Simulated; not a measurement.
# BAs: random displacements

Computed with DFT r2SCAN, scalar-relativistic, plane waves, PAW. The runs took a 500 eV cutoff, a Γ-centred 6×6×6 mesh and Gaussian smearing (0.05 eV). No spin polarisation. Energies are free energies at this smearing, counted from the undisturbed cell; pressure is positive in compression.

Reference structure (as given, not relaxed at this level):

```yaml
crystal:
  lattice:
    - [4.77700, 0.00000, 0.00000]
    - [0.00000, -4.77700, 0.00000]
    - [0.00000, 0.00000, -4.77700]
  atoms:
    - { symbol: B, position: [0.00000, 0.50000, 0.50000] }
    - { symbol: B, position: [0.50000, 0.00000, 0.50000] }
    - { symbol: B, position: [0.50000, 0.50000, 0.00000] }
    - { symbol: B, position: [0.00000, 0.00000, 0.00000] }
    - { symbol: As, position: [0.75000, 0.75000, 0.75000] }
    - { symbol: As, position: [0.25000, 0.25000, 0.75000] }
    - { symbol: As, position: [0.25000, 0.75000, 0.25000] }
    - { symbol: As, position: [0.75000, 0.25000, 0.25000] }
```

The atoms are displaced (Å, in the unstrained cell):

```
atom ux uy uz
  B1   0.073  -0.128   0.082
  B2   0.284  -0.045  -0.092
  B3  -0.232   0.325   0.143
  B4  -0.035   0.117  -0.177
 As5   0.145  -0.075  -0.043
 As6  -0.164  -0.157   0.157
 As7  -0.006  -0.077  -0.088
 As8  -0.065   0.041   0.019
```

The cell is not strained.

Q: What are the energy change, the stress and the forces?

A: ΔE = 447.4 meV/atom; stress (xx, yy, zz, yz, xz, xy; compression positive) (8.36, 7.85, 12.17, -4.85, -3.26, -0.93) GPa; gap on the mesh 0.20 eV.
| atom | Fx (eV/Å) | Fy | Fz |
| --- | --- | --- | --- |
| B1 | -3.11 | -0.03 | 0.16 |
| B2 | -3.94 | 0.05 | 0.09 |
| B3 | 3.76 | -4.71 | -3.75 |
| B4 | 0.10 | -2.45 | 1.52 |
| As5 | -1.93 | 2.75 | -0.41 |
| As6 | 0.64 | 5.37 | -0.25 |
| As7 | 3.62 | 0.79 | 1.47 |
| As8 | 0.87 | -1.78 | 1.18 |

Cost: 1 run of about 2.8 core-minutes, on Intel Xeon Processor @ 2.50GHz (Skylake/Cascade Lake) (shared hosts).